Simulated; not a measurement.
# LaCuSeO: a single point and what it writes

The system is LaCuSeO, a database entry, slightly rescaled. Wanted, at the geometry given: gap or metal, charges, bonding, and the stress on the cell.

Program: an electronic-structure code. Level of theory: DFT, PBE, no spin polarisation, plane waves, PAW. These are calculated values, not measurements.

### 1 The structure

The structure is tetragonal, space group P4/nmm (No. 129). Conventional cell: a = 4.087 Å, b = 4.087 Å, c = 8.840 Å, α = 90.00°, β = 90.00°, γ = 90.00°. Cu (site symmetry -4m2) is surrounded by 4 Se at 2.54 Å and 4 Cu at 2.89 Å. Around La (site symmetry 4mm) lie 4 O at 2.39 Å. Se (site symmetry 4mm) is surrounded by 4 Cu at 2.54 Å. O (site symmetry -4m2) has 4 La at 2.39 Å as nearest neighbours.

Coordinates:

```
Cu La Se O
1.0
     4.08678    0.00000    0.00000
     0.00000    4.08678    0.00000
     0.00000    0.00000    8.84004
Cu La Se O
2 2 2 2
Direct
  0.25000 0.75000 0.50000
  0.75000 0.25000 0.50000
  0.25000 0.25000 0.13980
  0.75000 0.75000 0.86020
  0.25000 0.25000 0.66980
  0.75000 0.75000 0.33020
  0.25000 0.75000 0.00000
  0.75000 0.25000 0.00000
```

Its first density is an earlier solution for the same cell, read from a checkpoint.

### 2 The run

input.yaml

```yaml
crystal:
  lattice:
    - [4.086784, 0.0, 0.0]
    - [0.0, 4.086784, 0.0]
    - [0.0, 0.0, 8.840035]
  atoms:
    - { symbol: Cu, position: [0.25, 0.75, 0.5] }
    - { symbol: Cu, position: [0.75, 0.25, 0.5] }
    - { symbol: La, position: [0.25, 0.25, 0.1398] }
    - { symbol: La, position: [0.75, 0.75, 0.8602] }
    - { symbol: Se, position: [0.25, 0.25, 0.6698] }
    - { symbol: Se, position: [0.75, 0.75, 0.3302] }
    - { symbol: O, position: [0.25, 0.75, 0.0] }
    - { symbol: O, position: [0.75, 0.25, 0.0] }
  symmetry: { tolerance: 0.0003 }
kpoints:
  mp_grid: { grid: [6, 6, 3], shift: [0, 0, 0] }
  band_path:
    path:
      - [0.0, 0.0, 0.0]
      - [0.0, 0.5, 0.0]
      - [0.5, 0.5, 0.0]
      - [0.0, 0.0, 0.0]
      - [0.0, 0.0, 0.5]
      - [0.0, 0.5, 0.5]
      - [0.5, 0.5, 0.5]
      - [0.0, 0.0, 0.5]
      - [0.0, 0.5, 0.0]
      - [0.0, 0.5, 0.5]
      - [0.5, 0.5, 0.0]
    npoints: 7
magnetization:
  spin_polarized: false
scf:
  occupations: { method: fermi_dirac }
  lower_state_search: "off"
  max_iter: 200
hamiltonian:
  pseudopotentials: { kind: paw }
  xc: pbe
basis:
  ecutwfc: 420
  fft_grid_basis: typed
output:
  forces: true
  stress: true
  eigenvalues: true
  bader: true
  populations: true
  elf: true
  write_potential: true
  volumetric_format: npy
  dos:
    e_range: [-12, 8]
    de: 0.05
    projected: { site_lists: { Cu: [Cu], La: [La], O: [O], Se: [Se] } }
  write_density: true
checkpoint:
  read: saved_state
```

The run is started by

```
$ dft run input.yaml --threads 1 --pin off --max-ram 2560MiB --backend cpu --events-out ev --progress --plain --runs-dir out
```

What does the calculation give? Wanted: largest force; pressure; gap; Bader charges.

The runs gave:

| quantity | value |
| --- | --- |
| largest force | 0.110 eV/Å on Se |
| pressure | -0.6 GPa |
| formation energy (elements from separate runs) | -2.00 eV/atom |
| gap (mesh and path) | 1.49 eV, direct |
| Bader charges | Cu +0.29, La +1.96, Se -0.95, O -1.30 e |

There is a gap of 1.49 eV, direct at the points sampled; within 0.7 eV of the edges the states project mainly on Cu d (48 %) and Se p (40 %) below and La d (33 %), La f (29 %) and Cu s (13 %) above. Gaps from semilocal functionals tend to lie below the measured ones. Se feels the largest force, 0.11 eV/Å, so the positions are not relaxed. Against the elements' reference phases (Cu fcc, La dhcp, Se trigonal (grey) selenium, O2 molecule; separate runs with the same functional) the formation energy is -2.00 eV per atom, so it holds against falling apart into elements. La loses most charge (+1.96 e on average) and O gains most (-1.30 e).

Measured gap of LaCuSeO: 2.82 eV (quoted in “Optimizing accuracy and efficacy in data-driven materials discovery for the solar production of hydrogen”, 2021, arxiv:2102.01154). This calculation gives 1.49 eV (-47.2 %). The calculation is for zero temperature, without spin-orbit coupling, at a pressure of -0.6 GPa, and reads a Kohn-Sham gap on the points sampled.

**Sources of the measured values.**

From “Optimizing accuracy and efficacy in data-driven materials discovery for the solar production of hydrogen”, 2021, arxiv:2102.01154, for a bulk crystal of LaCuSeO: band gap 2.82 eV.

Timing: the run behind this (8 atoms in its input) needed 1.7 min (wall time) on one thread of Intel Xeon Platinum 8375C (Ice Lake). The host was shared, so the time is rough. The program was a development build.
